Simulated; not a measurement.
## Two-dimensional strain map in CsCaH3

Theory: DFT PBEsol, scalar-relativistic, plane waves, PAW. Cutoff 420 eV, Γ-centred 6×6×6 k-points, Gaussian smearing of 0.05 eV. Spin–orbit coupling is left out, which matters for the heavy elements here. No spin polarisation. Energies are free energies at this smearing, counted from the undisturbed cell; pressure is positive in compression.

Zero of the scan (as given, not relaxed at this level; it stands at -1.2 GPa, and it needn't be the usual structure):

```
Cs Ca H
1.0
     4.62119    0.00000    0.00000
     0.00000    4.62119    0.00000
     0.00000    0.00000    4.62119
Cs Ca H
1 1 3
Direct
  0.00000 0.00000 0.00000
  0.50000 0.50000 0.50000
  0.50000 0.00000 0.50000
  0.00000 0.50000 0.50000
  0.50000 0.50000 0.00000
```

The cell is strained by p along both x and y and by q along z, fractional coordinates fixed. Points are written (p, q).

Energy above the undisturbed cell in meV/atom (a dash: not computed):

```
 p \ q  -0.050  -0.025  0.000  0.025  0.050
-0.050    11.9     6.0    4.6    7.0   12.4
-0.025     0.9       –   -2.9      –    7.7
 0.000     0.6    -1.9    0.0    5.3   13.5
 0.025     8.8       –      –      –      –
 0.050    24.0       –   29.5      –   48.2
```

Pressure in GPa:

```csv
p \ q,-0.050,-0.025,0.000,0.025,0.050
-0.050,3.1,2.2,1.5,0.9,0.3
-0.025,1.4,–,0.0,–,-1.0
0.000,0.0,-0.6,-1.2,-1.7,-2.1
0.025,-1.0,–,–,–,–
0.050,-1.8,–,-2.8,–,-3.5
```

Gap on the k-mesh in eV:

```csv
p \ q,-0.050,-0.025,0.000,0.025,0.050
-0.050,2.71,2.70,2.69,2.68,2.66
-0.025,2.78,–,2.84,–,2.80
0.000,2.83,2.89,2.95,2.94,2.92
0.025,2.87,–,–,–,–
0.050,2.90,–,3.00,–,3.08
```

Run times: 17 of the runs behind this (PBEsol single point; inputs of 5 atoms) took 2 to 4.5 s of wall time each (median 3.6 s), on one thread (processor not recorded). The program was a development build.
